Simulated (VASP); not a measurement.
Runs of VASP 6.6.1 on LuSb. It takes space group Fm-3m (No. 225, cubic). Conventional cell: a = 6.079 Å, b = 6.079 Å, c = 6.079 Å, α = 90.00°, β = 90.00°, γ = 90.00°. Lu (site symmetry m-3m) has 6 Sb at 3.04 Å as nearest neighbours. Sb (site symmetry m-3m) has 6 Lu at 3.04 Å as nearest neighbours. The cell is a database's computed one.

```tsv
task	level	potentials or basis	spin	cell	k mesh	cutoff (eV)	smearing	other keys	gap on the mesh (eV)	pressure (GPa)	relaxed volume (Å³/atom)
relaxation of cell and atoms	optPBE-vdW	VASP PAW PBE potentials, release 64 (Lu_3, Sb), 4f in core	off	relaxed	8 × 8 × 8	680	gaussian 0.01 eV	AMIX = 0.2; BMIX = 0.0001; AMIX_MAG = 0.8; BMIX_MAG = 0.0001	none	0.0	(a)
single point	PBEsol	VASP PAW PBE potentials, release 64 (Lu, Sb)	off	as given	8 × 8 × 8	520	gaussian 0.1 eV	-	none	-2.4	-
relaxation of cell and atoms	BLYP+D4	VASP PAW PBE potentials, release 64 (Lu_3, Sb), 4f in core	SOC, no magnetisation	relaxed from: atoms moved at random, drawn with an rms of 0.05 Å	6 × 6 × 6	600	fermi-dirac 0.02 eV	-	-	0.0	28.09
relaxation of the atoms	vdW-DF-cx	VASP PAW PBE potentials, release 64 (Lu_3, Sb), 4f in core	off	atoms relaxed from: atoms moved at random, drawn with an rms of 0.02 Å	8 × 8 × 8	520	tetrahedron, uncorrected 0.2 eV	ISMEAR = -4; SIGMA = 0.2; IBRION = 1; POTIM = 0.2	none	-1.6	-
```

Fill in the values left out.

(a) 28.58.

Caveats: the PAW data sets were made with another functional, which shifts forces and pressure a little.

A k mesh can miss the band edges, and rows without SOC leave out spin-orbit coupling on Lu, Sb.

A gap of «none» marks a metal or a gap under the smearing width.

The runs don't all hold the same shells in valence.

Wall-clock times with 2 atoms in the input: PBEsol single point, 59 s; vdW-DF-cx relaxation, 9.5 min; optPBE-vdW cell relaxation, 11 min; BLYP+D4 cell relaxation with spin-orbit coupling, 52 min. They ran on one MPI rank of Intel Xeon Platinum 8259CL (Skylake/Cascade Lake). Launch command of the longest: `mpirun -np 1 vasp_ncl > vasp.out`. Each time covers all that its run computed. The hosts were shared with other jobs.
